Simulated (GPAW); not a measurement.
Crystal: Zr.

```xyz
2
Lattice="3.2320 0.0000 0.0000 -1.6160 2.7990 0.0000 0.0000 0.0000 5.1470" Properties=species:S:1:pos:R:3 pbc="T T T"
Zr    1.6160    0.9330    3.8603
Zr    0.0000    1.8660    1.2868
```

```yaml
Program: GPAW 26.7.0
Task: relaxation of cell and atoms
Functional: BLYP
Potentials_or_basis: PAW data sets generated in the run's folder for this functional
Cutoff: 600 eV
Basis: pw
k_mesh: 9 × 9 × 5
Occupations: fermi-dirac, width 0.05 eV
Spin: no spin polarisation
```

At the start: pressure 3.2 GPa; volume 23.28 Å³/atom.

Question: Where does the relaxation end?

Answer: Over 6 steps the energy falls by 8.8 meV/atom and the volume is 24.08 Å³/atom (+3.4 %); space group P6_3/mmc (No. 194, to 0.05 Å).

The path:
| step | energy change (eV) | largest force (eV/Å) | pressure (GPa) | volume (Å³) |
| --- | --- | --- | --- | --- |
| 1 | 0.0000 | 0.0000 | 3.15 | 46.56 |
| 2 | -0.0083 | 0.0000 | 2.18 | 47.02 |
| 3 | -0.0172 | 0.0000 | 0.03 | 48.12 |
| 4 | -0.0173 | 0.0000 | -0.02 | 48.14 |
| 5 | -0.0175 | 0.0000 | -0.10 | 48.18 |
| 6 | -0.0175 | 0.0000 | -0.08 | 48.16 |

Final structure:
```xyz
2
Lattice="3.2606 0.0000 0.0000 -1.6303 2.8238 0.0000 0.0000 0.0000 5.2312" Properties=species:S:1:pos:R:3 pbc="T T T"
Zr    1.6303    0.9413    3.9234
Zr    0.0000    1.8825    1.3078
```

Caveat: the real-space grid changes only in steps as the cell moves.

Time and hardware: the BLYP cell relaxation behind this (2 atoms in its input) took 3.4 min on one thread of Arm Neoverse V1. The host was shared with other jobs, which can slow a run.
